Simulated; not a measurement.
The geometry is COD entry 1539275, unchecked; take it as a test cell. The listed cell was then made from it by scaling, straining or moving an atom.

InRh: DFT, PBE, all-electron LAPW, scalar-relativistic. What sets it apart from a plain run of this crystal: volume scaled by 0.9405.

```yaml
crystal:
  lattice:
    - [3.1313122039, 0.0, 0.0]
    - [0.0, 3.1313122039, 0.0]
    - [0.0, 0.0, 3.1313122039]
  atoms:
    - { symbol: In, position: [0.5, 0.5, 0.5] }
    - { symbol: Rh, position: [0.0, 0.0, 0.0] }
kpoints:
  mp_grid: { grid: [10, 10, 10] }
scf:
  occupations: { method: fermi_dirac, width: 0.03 }
hamiltonian:
  xc: pbe
  pseudopotentials: { kind: all_electron, lapw: { basis_error: 0.001 } }
output:
  forces: true
  stress: true
  eigenvalues: true
```

Output (standing set-up lines are left out):

```
LAPW: plane waves up to 8.500 Å⁻¹, error target 1.0e-3 eV per atom; small_component_spin mean_spin; Rh in spheres of 1.348 Å, 27 of its electrons in bands, Dirac shells []; In in spheres of 1.364 Å, 21 of its electrons in bands, Dirac shells []
Crystal: 2 atoms, lattice volume = 30.703 Å³
Basis set: ecut = 275.28406709565314 eV, 305 PW (Γ), exchange–correlation at level 2
Space group: Pm-3m (ITA 221), of the structure as read, at distance tolerance 3.1e-5 Å
iter 1 solved again at ethr=2.70e-4 eV; its pass at ethr=1.00e-1 eV (dr2=1.30e-1 eV) is discarded
SCF iter   1: F=—  HF=-290234.126372 eV  |F-HF|=—  |Δ(HF+E_count)|=         —  Δρ=2.27e-2  dr2=1.30e-1  ethr=2.70e-4  ⟨swp⟩=2.9  Hψ=10989  notcnv=0
preconditioner: auto → Kerker (q_TF=auto, 2.939 Å⁻¹)  [metal: Δε(μ)=0.018 eV  Ē_g=14.955 eV  σ=0.030 eV  W_gap=0.15  n_scr=18 (ndim 8)  ℏωp=31.4 eV  f_vac=0.000  D(μ)=1.96/eV (n_scr^D=18)]
SCF iter   2: F=—  HF=-290233.960682 eV  |F-HF|=—  |Δ(HF+E_count)|=   1.66e-1  Δρ=1.80e-2  dr2=1.88e-1  ethr=2.70e-4  ⟨swp⟩=2.0  Hψ=4928  notcnv=0
SCF iter   3: F=—  HF=-290233.900164 eV  |F-HF|=—  |Δ(HF+E_count)|=   6.05e-2  Δρ=1.05e-2  dr2=4.00e-2  ethr=2.70e-4  ⟨swp⟩=2.0  Hψ=4865  notcnv=0
SCF iter   4: F=—  HF=-290233.890251 eV  |F-HF|=—  |Δ(HF+E_count)|=   9.91e-3  Δρ=7.97e-3  dr2=3.34e-2  ethr=8.32e-5  ⟨swp⟩=2.0  Hψ=4590  notcnv=0
SCF iter   5: F=—  HF=-290233.880773 eV  |F-HF|=—  |Δ(HF+E_count)|=         —  Δρ=3.52e-3  dr2=6.36e-3  ethr=6.96e-5  ⟨swp⟩=2.0  Hψ=4593  notcnv=0
the basis was enlarged: its passes take 42.6 KiB over the memory plan, 1 of 1 planned eigensolver slots
iter 6 solved again at ethr=4.69e-7 eV; its pass at ethr=1.32e-5 eV (dr2=2.25e-4 eV) is discarded
SCF iter   6: F=—  HF=-290233.880025 eV  |F-HF|=—  |Δ(HF+E_count)|=   7.48e-4  Δρ=6.75e-4  dr2=2.25e-4  ethr=4.69e-7  ⟨swp⟩=2.0  Hψ=7980  notcnv=0
SCF iter   7: F=—  HF=-290233.880020 eV  |F-HF|=—  |Δ(HF+E_count)|=   4.80e-6  Δρ=2.90e-4  dr2=3.32e-5  ethr=4.69e-7  ⟨swp⟩=2.0  Hψ=4661  notcnv=0
SCF iter   8: F=—  HF=-290233.880012 eV  |F-HF|=—  |Δ(HF+E_count)|=   8.49e-6  Δρ=4.48e-5  dr2=5.39e-7  ethr=6.92e-8  ⟨swp⟩=2.0  Hψ=4661  notcnv=0
SCF iter   9: F=-290233.880012 eV  HF=-290233.880012 eV  |F-HF|=1.23e-8  |Δ(HF+E_count)|=   2.68e-8  Δρ=1.50e-5  dr2=6.48e-8  ethr=1.12e-9  ⟨swp⟩=2.0  Hψ=4661  notcnv=0
SCF 1 converged in 9 iterations: F = -290233.880012 eV  dr2 = 6.48e-8
SCF converged after 9 iterations
Free energy (F): -290233.880012 eV
Harris-Foulkes:  -290233.880012 eV  (|F-HF|=1.23e-8)
Internal energy: -290233.874530 eV  (E = F + TS)
E sigma→0 (E₀):  -290233.877271 eV
Entropy (-TS):   -0.005482 eV (-2.741 meV/atom)
Fermi energy:    23.531272 eV
--- Per-component energies (eV) ---
  E_band       = -3137.210766
  E_kinetic    = 303616.753917
  E_xc         = -8138.891116
  E_electrostatic = -585711.737332  (all electrons and nuclei)
  E_smearing   = -0.005482  (= −TS)
  E_closure    = 0.000000  (closes the sum)
  E_atoms      = -290223.452747  (free atoms, spherical and without spin; not in F)
  Σ components = -290233.880012   (vs F -290233.880012, Δ=0.00e0)
  Basis errors (estimates in eV, not in F): energy 2.8e-4 per atom: plane waves 2.4e-4 (1.2e-4 summed), levels above the bands 2.7e-89, relativity 5.5e-8, radial functions 4.5e-5, core shells 2.9e-7; eigenvalues (radial functions only) 2.7e-6; not estimated: angular momenta, meshes, grids; target (lapw.basis_error) 1.0e-3; muffin-tin radii Rh 1.348 Å, In 1.364 Å
--- Forces (eV/Å), atoms counted from 1 ---
  atom   1  In    -0.00000000    -0.00000000    -0.00000000
  atom   2  Rh    -0.00000000     0.00000000     0.00000000
  max |Σ_I F_I| component: 6.05e-30 eV/Å
--- Stress (GPa, compression-positive) ---
       19.375411       0.000000       0.000000
        0.000000      19.375411       0.000000
        0.000000       0.000000      19.375411
  P = ⅓ Tr σ = 19.3754 GPa (193.754 kbar)
--- Band table (eV; the first three rows and the last of 56) ---
  k-point 0: bands = ["-272.8181", "-272.8181", "-272.8021", "-272.8021", "-272.8021", "-92.1262", "-54.8370", "-50.6160", "-50.6160", "-50.6160", "-22.7604", "-22.7604", "-22.7604", "8.2261", "8.2261", "8.8266", "8.8266", "8.8266", "12.5001", "19.7813", "19.7813", "22.1481", "22.1481", "22.1481", "28.2139", "28.2139", "28.2139", "35.4303", "35.7105"]
  k-point 1: bands = ["-272.8181", "-272.8181", "-272.8021", "-272.8021", "-272.8021", "-92.1261", "-54.8366", "-50.6169", "-50.6159", "-50.6159", "-22.7688", "-22.7598", "-22.7598", "8.2358", "8.2747", "8.8132", "8.8132", "8.8316", "12.6810", "19.7756", "19.8077", "21.9450", "21.9450", "22.1338", "27.2596", "28.6387", "28.6387", "35.4867", "35.5092"]
  k-point 2: bands = ["-272.8181", "-272.8181", "-272.8021", "-272.8021", "-272.8021", "-92.1260", "-54.8355", "-50.6192", "-50.6157", "-50.6157", "-22.7909", "-22.7584", "-22.7584", "8.2614", "8.4016", "8.7785", "8.7785", "8.8449", "13.2205", "19.7606", "19.7797", "21.4906", "21.4906", "22.0962", "25.5088", "29.7581", "29.7581", "34.9529", "35.3759"]
  k-point 55: bands = ["-272.8181", "-272.8181", "-272.8021", "-272.8021", "-272.8021", "-92.1248", "-54.8218", "-50.6247", "-50.6247", "-50.6247", "-22.8306", "-22.8306", "-22.8306", "8.4564", "8.4564", "8.4564", "9.1413", "9.1413", "18.2688", "18.2688", "18.2688", "22.9848", "22.9848", "24.0582", "27.9222", "27.9222", "27.9222", "29.4956", "29.4956"]
```

Time and hardware: the run behind this (2 atoms in its input) took 24 s on one thread (processor not recorded). The program was a development build.
